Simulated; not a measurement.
# Relaxing YTi$_{18}$Al$_{5}$

These are results of an electronic-structure code, DFT PBE, scalar-relativistic, plane waves, PAW, not measurements. (420 eV cutoff, 4×4×4 k-mesh, shifted by half a step, Gaussian smearing of 0.10 eV, no spin polarisation)

What was changed: Y on a Al site (Wyckoff letter c), charge +0, atoms relaxed at the host's cell.

In a supercell of 24 atoms the defect feels its periodic images, and the cell reads as a metal on the mesh, so a level in the gap can't be told from a carrier in the bands.

Spin polarisation was left out.

Command:

```bash
dft run input.yaml --threads 4 --pin off --max-ram 10240MiB --backend cpu --events-out ev --progress --plain --runs-dir out
```

Input:

```yaml
crystal:
  lattice:
    - [-2.8776692195, -4.9842692957, 4.6541380793]
    - [5.7553384391, 0.0, 4.6541380793]
    - [-2.8776692196, 4.9842692957, 4.6541380793]
  atoms:
    - { symbol: Ti, position: [0.75, 0.5802113725, 0.9197886275] }
    - { symbol: Ti, position: [0.0833333333, 0.9135447058, 0.2531219609] }
    - { symbol: Ti, position: [0.4166666667, 0.2468780391, 0.5864552942] }
    - { symbol: Ti, position: [0.7531219609, 0.4135447058, 0.5833333333] }
    - { symbol: Ti, position: [0.0864552942, 0.7468780391, 0.9166666667] }
    - { symbol: Ti, position: [0.4197886275, 0.0802113725, 0.25] }
    - { symbol: Ti, position: [0.5864552942, 0.4166666667, 0.2468780391] }
    - { symbol: Ti, position: [0.9197886275, 0.75, 0.5802113725] }
    - { symbol: Ti, position: [0.2531219609, 0.0833333333, 0.9135447058] }
    - { symbol: Ti, position: [0.9166666667, 0.0864552942, 0.7468780391] }
    - { symbol: Ti, position: [0.25, 0.4197886275, 0.0802113725] }
    - { symbol: Ti, position: [0.5833333333, 0.7531219609, 0.4135447058] }
    - { symbol: Ti, position: [0.9135447058, 0.2531219609, 0.0833333333] }
    - { symbol: Ti, position: [0.2468780391, 0.5864552942, 0.4166666667] }
    - { symbol: Ti, position: [0.5802113725, 0.9197886275, 0.75] }
    - { symbol: Ti, position: [0.0802113725, 0.25, 0.4197886275] }
    - { symbol: Ti, position: [0.4135447058, 0.5833333333, 0.7531219609] }
    - { symbol: Ti, position: [0.7468780391, 0.9166666667, 0.0864552942] }
    - { symbol: "Y", position: [0.75, 0.0833333333, 0.4166666667] }
    - { symbol: Al, position: [0.0833333333, 0.4166666667, 0.75] }
    - { symbol: Al, position: [0.4166666667, 0.75, 0.0833333333] }
    - { symbol: Al, position: [0.9166666667, 0.5833333333, 0.25] }
    - { symbol: Al, position: [0.25, 0.9166666667, 0.5833333333] }
    - { symbol: Al, position: [0.5833333333, 0.25, 0.9166666667] }
basis:
  ecutwfc: 420
  xc_grid: 2
kpoints:
  mp_grid: { grid: [4, 4, 4], shift: [0.5, 0.5, 0.5] }
hamiltonian:
  xc: pbe
scf:
  occupations: { method: gaussian, width: 0.1 }
output:
  forces: true
  stress: false
  eigenvalues: true
  write_density: true
  write_potential: true
  elf: true
  volumetric_format: npy
relax:
  adjacent_minimum: "off"
  f_tol: 0.025
  max_steps: 45
```

F is the free energy.

At step 2 the energy rises: a step can overshoot before the optimiser corrects it.

Steps:

| step | F − F(1) (eV) | largest force component (eV/Å) |
| --- | --- | --- |
| 1 | 0.0000 | 0.900 |
| 2 | 0.1053 | 0.970 |
| 3 | -0.4782 | 0.117 |
| 4 | -0.4793 | 0.135 |
| 5 | -0.4874 | 0.009 |
| 6 | -0.4874 | 0.009 |

Relaxed structure:

```xyz
24
Lattice="-2.8777 -4.9843 4.6541 5.7553 0.0000 4.6541 -2.8777 4.9843 4.6541" Properties=species:S:1:pos:R:3 pbc="T T T"
Ti   -1.4730    0.8504   10.4718
Ti    4.2533    0.7639    5.8056
Ti   -1.4126    0.9189    5.8297
Ti   -1.4235   -0.8074    8.2085
Ti    1.3944    4.1279    8.1447
Ti   -1.4110   -0.8291    3.4269
Ti    0.0895   -1.6828    5.8056
Ti   -0.0895   -1.6828   10.4838
Ti   -2.8777    3.2834    5.8177
Ti   -4.3444   -0.8291    8.2085
Ti    1.4833   -0.8564    3.4906
Ti    1.4235   -0.8074    8.0810
Ti   -1.3756   -4.2204    5.8297
Ti    1.4730    0.8504    5.8177
Ti    1.4126    0.9189   10.4598
Ti    0.0125    1.6365    3.5543
Ti    0.0000    1.7127    8.1447
Ti    2.8652   -3.3478    8.0810
Y    -2.8777   -1.6614    5.8177
Al    0.0000    3.3228    5.8305
Al    2.8777   -1.6614    5.8048
Al    0.0000   -3.3013    8.1447
Al    2.8963    1.6506    8.1447
Al   -2.8963    1.6506    8.1447
```

The run converged. The run took 3 min on 4 threads of Arm Neoverse V1 (shared host), peak memory 1.6 GiB.